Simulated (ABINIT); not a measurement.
# ZrAu2 (I4/mmm) in ABINIT: reference runs, part 2 of 2

ABINIT 10.8.3 (patched build). The steps go on from the part before.

### 4 Single point, PBE (atoms moved at random, drawn with an rms of 0.05 Å)

Contents of run.abi:

```
# Pseudopotentials
pp_dirpath "./"
pseudos "Au.GGA_PBE-JTH.xml, Zr.GGA_PBE-JTH.xml"

# Structure
acell 3*1.0
rprim
    -3.3735794233     3.3735794233     8.3440292383
     3.3735794233    -3.3735794233     8.3440292383
     3.3735794233     3.3735794233    -8.3440292383
ntypat 2
znucl 79 40
natom 3
typat 1 1 2
xred
     0.3267060000     0.3200810000    -0.0087550000
     0.6696230000     0.6681910000    -0.0007900000
    -0.0159440000    -0.0026790000    -0.0208630000
chkprim 0
chksymtnons 0
tolsym 1.0e-6

# Plane-wave basis
ecut 20.0
pawecutdg 40.0

# k points
kptopt 1
ngkpt 10 10 10
nshiftk 1
shiftk 0.0 0.0 0.0

# Exchange and correlation
ixc 11

# Bands and occupations
nband 21
occopt 3
tsmear 0.00183747

# SCF cycle
nstep 100
tolvrs 1.0e-9

# Output
iomode 3
prtwf 0
prtden 0
prteig 0
prtebands 0
enunit 1
```

Potentials or basis: JTH PAW PBE v2.0.

The run is started by

```sh
$ abinit run.abi > log 2>&1
```

run.abo:

```text
.Version 10.8.3 of ABINIT
 Symmetries : space group P1 (#  1); Bravais aP (primitive triclinic)
================================================================================
 Values of the parameters that define the memory need of the present run
     intxc =       0    ionmov =       0      iscf =      17    lmnmax =      18
     lnmax =       6     mgfft =      40  mpssoang =       3    mqgrid =    3001
     natom =       3  nloc_mem =       2    nspden =       1   nspinor =       1
    nsppol =       1      nsym =       1    n1xccc =       1    ntypat =       2
    occopt =       3   xclevel =       2
       mpw =        1642          nfft =       64000          nkpt =         504
 PAW method is used; the additional fine FFT grid is defined by:
   mgfftf=        60    nfftf =    216000
================================================================================
================================================================================

--------------------------------------------------------------------------------
------------- Echo of variables that govern the present computation ------------
--------------------------------------------------------------------------------
 -outvars: echo values of preprocessed input variables --------
            acell      1.0000000000E+00  1.0000000000E+00  1.0000000000E+00 Bohr
              amu      1.96966540E+02  9.12240000E+01
          chkprim           0
      chksymtnons           0
             ecut      2.00000000E+01 Hartree
           enunit           1
                       outvar_i_n : Printing only first  50 k-points.
              ixc          11
                       outvar_i_n : Printing only first  50 k-points.
         kptrlatt       10    0    0      0   10    0      0    0   10
          kptrlen      6.74715885E+01
            natom           3
            nband          21
            ngfft          40      40      40
          ngfftdg          60      60      60
             nkpt         504
            nstep         100
             nsym           1
           ntypat           2
                       prtocc : prtvol=0, do not print more k-points.
           occopt           3
        pawecutdg      4.00000000E+01 Hartree
         pawxcdev           0
           prtden           0
        prtebands           0
           prteig           0
            prtwf           0
            rprim     -3.3735794233E+00  3.3735794233E+00  8.3440292383E+00
                       3.3735794233E+00 -3.3735794233E+00  8.3440292383E+00
[... 184 lines left out ...]
   4.50611    4.87316    4.95150    4.97835    5.18399    5.19536    6.37054    8.00420
   9.99163   10.33052   10.33739   11.43885   12.49689
 prteigrs : prtvol=0 or 1, do not print more k-points.

--- !EnergyTerms
iteration_state     : {dtset: 1, }
comment             : Components of total free energy in Hartree
kinetic             :  2.97839150777615E+01
hartree             :  1.44359642851984E+01
xc                  : -1.28424546425782E+01
Ewald energy        : -1.10731419736316E+02
psp_core            :  7.69782901250330E+00
local_psp           : -6.05103514047244E+01
PAW spherical_terms :  1.62782368263130E+01
internal            : -1.15888280581842E+02
'-kT*entropy'       : -4.92842769060248E-04
total_energy        : -1.15888773424611E+02
total_energy_eV     : -3.15349417523007E+03
...

--- !EnergyTermsDC
iteration_state     : {dtset: 1, }
comment             : '"Double-counting" decomposition of free energy'
band_energy         : -1.86030480460031E+00
Ewald energy        : -1.10731419736316E+02
psp_core            :  7.69782901250330E+00
xc_dc               : -1.23851841129647E+01
PAW spherical_terms :  1.39080492727025E+00
internal            : -1.15888274714107E+02
'-kT*entropy'       : -4.92842769060248E-04
total_energy_dc     : -1.15888767556876E+02
total_energy_dc_eV  : -3.15349401556087E+03
...

--- !EnergyTermsWithPAWCore
iteration_state     : {dtset: 1, }
comment             : 'Components of total free energy, including PAW core contributions'
Total energy        : -4.16228437994054E+04
Total energy DC     : -4.16228437935377E+04
Total energy (eV)   : -1.13261527928176E+06
Total energy DC (eV): -1.13261527912209E+06
...

 Cartesian components of stress tensor (hartree/bohr^3)
  sigma(1 1)= -8.29360403E-05  sigma(3 2)=  2.12747320E-07
  sigma(2 2)= -8.04128035E-05  sigma(3 1)= -4.93754831E-06
  sigma(3 3)= -7.49719950E-05  sigma(2 1)=  7.46431990E-10

-Cartesian components of stress tensor (GPa)         [Pressure=  2.3372E+00 GPa]
- sigma(1 1)= -2.44006255E+00  sigma(3 2)=  6.25924227E-03
- sigma(2 2)= -2.36582636E+00  sigma(3 1)= -1.45267687E-01
- sigma(3 3)= -2.20575225E+00  sigma(2 1)=  2.19607873E-05

== END DATASET(S) ==============================================================
================================================================================

 -outvars: echo values of variables after computation  --------
            acell      1.0000000000E+00  1.0000000000E+00  1.0000000000E+00 Bohr
           etotal     -1.1588876756E+02
            fcart      1.9817394824E-03 -1.4997269549E-03  7.9122404468E-03
                      -1.8802848010E-03 -2.5489856643E-03 -3.6735371797E-03
                      -1.0145468139E-04  4.0487126193E-03 -4.2387032671E-03
            rprim     -3.3735794233E+00  3.3735794233E+00  8.3440292383E+00
                       3.3735794233E+00 -3.3735794233E+00  8.3440292383E+00
                       3.3735794233E+00  3.3735794233E+00 -8.3440292383E+00
           strten     -8.2936040260E-05 -8.0412803454E-05 -7.4971995022E-05
                       2.1274732046E-07 -4.9375483109E-06  7.4643198999E-10
           xangst     -2.7456704344E-02 -3.8025214729E-03  2.8945261115E+00
                      -3.9667618370E-03  1.1461121059E-03  5.9105659605E+00
                      -1.3564111808E-02 -6.0926034191E-02  9.8906530621E-03
             xred      3.2670600000E-01  3.2008100000E-01 -8.7550000000E-03
                       6.6962300000E-01  6.6819100000E-01 -7.9000000000E-04
                      -1.5944000000E-02 -2.6790000000E-03 -2.0863000000E-02
 Calculation completed.
```

It took 20 min on 1 thread of Arm Neoverse V2, shared host; peak memory 0.67 GiB.

Results:

```yaml
Free_energy: -3153.4940 eV
Pressure: 2.3 GPa
Largest_force: 0.426 eV/Å
Band_gap_on_the_k_mesh: none (metal or under the smearing width)
Valence_electrons_inside_the_program's_atomic_spheres: Au 9.56, 9.57; Zr 8.95
```

Forces in eV/Å, atoms in the order of the input:
```
Au   0.102 -0.077  0.407
Au  -0.097 -0.131 -0.189
Zr  -0.005  0.208 -0.218
```

Levels at points of the mesh, in eV from the Fermi level:
```
           k point  band 13  band 14  band 15  band 16  band 17  band 18  band 19  band 20  band 21
(0.00, 0.00, 0.00)    -4.82    -4.81    -3.64    -2.00    -0.02     0.32     0.33     1.43     2.49
(0.50, 0.00, 0.00)    -4.39    -3.70    -3.59    -2.90    -0.33     0.11     0.86     1.39     2.47
(0.00, 0.50, 0.00)    -4.39    -3.69    -3.57    -2.90    -0.28     0.06     0.84     1.38     2.45
(0.50, 0.50, 0.00)    -4.11    -4.04    -3.43    -2.38    -1.17     0.78     0.93     1.27     3.21
(0.00, 0.00, 0.50)    -4.11    -4.03    -3.43    -2.38    -1.17     0.78     0.94     1.27     3.21
(0.50, 0.00, 0.50)    -4.35    -3.74    -3.61    -2.90    -0.29     0.07     0.89     1.41     2.47
(0.00, 0.50, 0.50)    -4.38    -3.71    -3.60    -2.90    -0.30     0.07     0.88     1.40     2.47
(0.50, 0.50, 0.50)    -4.53    -4.36    -3.99    -3.45    -0.18     2.03     2.03     2.10     2.62
```
